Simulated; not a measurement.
**AgO (P2_1/c) from LDA to hybrids**

All numbers come from a plane-wave code. Non-magnetic throughout; all numbers are computed.

The cell is an 8-atom cell of AgO (P2_1/c) from a materials database; cell and atoms were relaxed with r2SCAN. Space group P2_1/c (No. 14), monoclinic; conventional cell a = 5.786 Å, b = 3.535 Å, c = 5.531 Å, β = 106.9°, 13.53 Å³ an atom. Around Ag lie 2 O at 2.13 Å; around Ag lie 4 O at 2.03 Å; around O lie 3 Ag at 2.03–2.13 Å.

```xyz
8
Lattice="5.7857 0.0000 0.0174 0.0000 3.5351 0.0000 -1.6263 0.0000 5.2867" Properties=species:S:1:pos:R:3 pbc="T T T"
Ag   -0.8131    1.7676    2.6434
Ag    0.0000    0.0000    0.0000
Ag    2.8929    1.7676    0.0087
Ag    2.0797    0.0000    2.6521
O     3.6367    0.5974    1.4909
O     1.3359    2.3650    1.1698
O     0.5227    2.9377    3.8132
O     2.8236    1.1701    4.1343
```

Band edges at fixed r2SCAN geometry:

| level | k mesh | gap (eV) | kind | edges | least direct gap (eV) |
| --- | --- | --- | --- | --- | --- |
| LDA | 6×8×6 | 0.03 | indirect | Γ → (0.266, 0.161, -0.346) | 0.39 |
| PBE+SOC | 6×8×6 | 0.06 | indirect | Γ → (0.266, 0.161, -0.346) | 0.39 |
| r2SCAN | 6×8×6 | 0.18 | indirect | E → (0.266, 0.161, -0.346) | 0.46 |
| HSE06 | 4×4×4 | 0.88 | indirect | E → (0.266, 0.161, -0.346) | 1.09 |
| PBE0 | 4×4×4 | 1.54 | indirect | E → (0.266, 0.161, -0.346) | 1.74 |

LDA, PBE+SOC, r2SCAN, HSE06: smearing of 0.02 eV; the others have fixed occupations.
Wave cutoffs: 420 eV, 500 eV (r2SCAN).
Points off the special ones are mesh points or PBE's searched band edges, reused at the other levels. PBE's own run along the path (0.11 eV) came before the search for the edges and missed one, so it isn't listed.

The HSE06 gap is indirect, 0.88 eV (E to k = (0.266, 0.161, -0.346)), below the direct gap of 1.09 eV at Γ–A (0.50 of the way from Γ).

All these functionals give a gap of the same kind, indirect.

Only the levels marked +SOC include spin-orbit coupling.

Coordinates of k points refer to the reciprocal vectors of the primitive cell of the runs.

The meshes of the hybrids are coarse, so their gaps aren't converged to the digits shown.

Time and hardware: 8 timed runs behind this (inputs of 8 atoms) took 12 s to 2.9 min of wall time each (median 46 s), on 2 threads of AMD EPYC 7R13 (Zen 3), plus one NVIDIA H100 GPU for 3 of the runs. For example: LDA single point, 13 s on 2 threads; PBE band structure, 16 s on 2 threads; r2SCAN single point, 35 s on 2 threads; PBE relaxation, 57 s on 2 threads; r2SCAN relaxation, 67 s on 2 threads; HSE06 single point, 2.9 min on one NVIDIA H100 GPU, with 2 threads. The times give a sense of scale, and aren't a controlled comparison. The hosts were shared with other jobs. The program was a development build.
